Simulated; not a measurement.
LiTaO3: which input changes reach the field gradients?

Cell: a structure deposited in the COD, ions relaxed with PBE at fixed cell.

```cif
data_LiTaO3
_symmetry_space_group_name_H-M 'R3c:H'
_symmetry_Int_Tables_number 161
_cell_length_a 5.1540
_cell_length_b 5.1540
_cell_length_c 13.7830
_cell_angle_alpha 90.000
_cell_angle_beta 90.000
_cell_angle_gamma 120.000
loop_
_atom_site_label
_atom_site_type_symbol
_atom_site_symmetry_multiplicity
_atom_site_Wyckoff_symbol
_atom_site_fract_x
_atom_site_fract_y
_atom_site_fract_z
Li Li 6 a 0.0000 0.0000 0.7176
Ta Ta 6 a 0.0000 0.0000 0.9996
O O 18 b 0.6773 0.7121 0.5972
```

One atom of each set is listed; the run and its k-mesh use a cell of 10 atoms with edges of 5.47, 5.47, 5.47 Å.

Reference run. Level of theory: DFT, PBE, plane waves and PAW, scalar-relativistic, 420 eV cutoff, Γ-centred 5×5×5 k-points, Fermi–Dirac smearing 0.02 eV.

It gives V_zz (10²¹ V/m²) Ta 4.75 (η 0.00), O 2.05 (η 0.73), among others. Each of these runs changes the input as listed (caps on SCF iterations aside):

A. scf.occupations: {method: fermi_dirac, width: 0.02} → {method: methfessel_paxton, width: 1.0}
B. hamiltonian.hubbard: not typed → {sites: [{species: Ta, l: d, u_eff: 6.0}], double_counting: fll}

Q: Which of these changes matter for the gradients?

A: 

| run | Ta V_zz (η) | O V_zz (η) | largest change of a gradient tensor, all atoms | note |
| --- | --- | --- | --- | --- |
| A | 4.75 (0.00) | 2.08 (0.73) | 0.03 | converged |
| B | 4.82 (0.00) | 3.16 (0.37) | 1.28 | converged |

Run B moves them most, on O (V_zz from 2.05 to 3.16). Run A holds a smearing of electronvolts, which doesn't reach the result here.

On the reference run: Without spin–orbit coupling the gradients at and beside Ta can be off by some per cent, at some sites by more. With these PAW files V_zz is typically within 2 to 3 % of all-electron values, but misses above 10 % occur on Li, Ta.

Timing: 3 timed runs behind this (inputs of 10 atoms) took 6.1 to 14 s of wall time each, on one thread of AMD EPYC 9R45 (Zen 5). Launch command: `dft run input.yaml --threads 1 --pin off --max-ram 3072MiB --backend cpu --events-out ev --progress --plain --runs-dir out`. The hosts were shared with other jobs. The program was a development build.
